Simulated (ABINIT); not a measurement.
Crystal: BiO.

```
Bi O
1.0
     1.99990    1.15464    3.12233
    -1.99990    1.15464    3.12233
     0.00000   -2.30928    3.12233
Bi O
1 1
Direct
  0.00727 0.00727 0.00727
  0.26773 0.26773 0.26773
```

The cell comes from a database or a generator and needn't be the stable form of this composition.

Base run:

| Item | Value |
| --- | --- |
| Program | ABINIT 10.8.3 (patched build) |
| Functional | LDA |
| Potentials or basis | JTH PAW PBE v2.0 |
| Cutoff | 762 eV |
| k mesh | 8 × 8 × 8 |
| Occupations | fermi-dirac, width 0.05 eV |
| Spin | no spin polarisation |

Its results: band gap on the k mesh none (metal or under the smearing width); pressure -5.4 GPa; largest force 0.045 eV/Å.

Q: The run is repeated on the same cell with these changes: functional from LDA to BLYP. What comes out?

A: Band gap on the k mesh none (metal or under the smearing width); pressure 3.5 GPa; largest force 0.012 eV/Å.

BLYP binds less tightly than LDA, so the same cell stands under more pressure.

Caveats: the PAW data sets were made with another functional, which shifts forces and pressure a little; spin-orbit coupling is left out, which moves the levels of the heavy elements; an odd number of electrons without spin polarisation forces a metal; a magnetic or distorted state may lie lower.

Not every run made on this cell is shown here.

Wall-clock times with 2 atoms in the input: LDA single point, 1.7 min; BLYP single point, 1.8 min. They ran on one thread of Arm Neoverse V1. Launch command: `abinit run.abi > log 2>&1`. Each time covers all that its run computed. The hosts were shared, so the times are rough.
